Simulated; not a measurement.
Clamped-ion strain scan in WN2

These are results of DFT LDA, scalar-relativistic, plane waves, PAW, not measurements. Settings: plane waves to 420 eV, k-mesh 18×18×18 (Γ-centred), Gaussian smearing 0.15 eV. Spin–orbit coupling is left out, which can shift energies with elements as heavy as these. No spin polarisation. Energies are free energies at this smearing, counted from the undisturbed cell; pressure is positive in compression.

The undisturbed cell (as given, not relaxed at this level; it stands at -28.3 GPa, and it needn't be the usual structure):

```xyz
3
Lattice="1.4450 0.8343 5.4667 -1.4450 0.8343 5.4667 0.0000 -1.6685 5.4667" Properties=species:S:1:pos:R:3 pbc="T T T"
W     0.0000    0.0000    0.0000
N     0.0000    0.0000    2.9028
N     0.0000    0.0000   13.4972
```

The cell is strained by ε times the Voigt pattern (0, 0, 0, 0, 0, 1) (xx, yy, zz, yz, xz, xy; engineering shear) with fractional coordinates fixed. The cell is metallic on the mesh throughout. At -28 GPa the given cell is far from its own equilibrium, so these figures belong to a strongly strained crystal.

| ε | ΔE (meV/atom) | stress summed along the pattern (GPa, tension positive) | pressure (GPa) |
| --- | --- | --- | --- |
| -0.1000 | -62.6 | 12.05 | -28.7 |
| -0.0500 | -16.7 | 7.28 | -28.4 |
| 0.0000 | 0.0 | 0.00 | -28.3 |
| 0.0125 | -1.0 | -1.82 | -28.3 |
| 0.0250 | -4.2 | -3.69 | -28.3 |
| 0.0375 | -9.4 | -5.53 | -28.3 |
| 0.0625 | -25.9 | -8.82 | -28.4 |
| 0.0750 | -36.8 | -10.12 | -28.5 |
| 0.0875 | -49.1 | -11.19 | -28.6 |

By symmetry 0.1000 repeats -0.1000, -0.0750 repeats 0.0750, 0.0500 repeats -0.0500, -0.0250 repeats 0.0250 in energy, with the opposite slope along the path. All sampled points lie below the start, which is a maximum along this line.

Cost: 9 runs of about 7.3 core-minutes in all, on Intel Xeon 6975P-C (Granite Rapids) (shared hosts).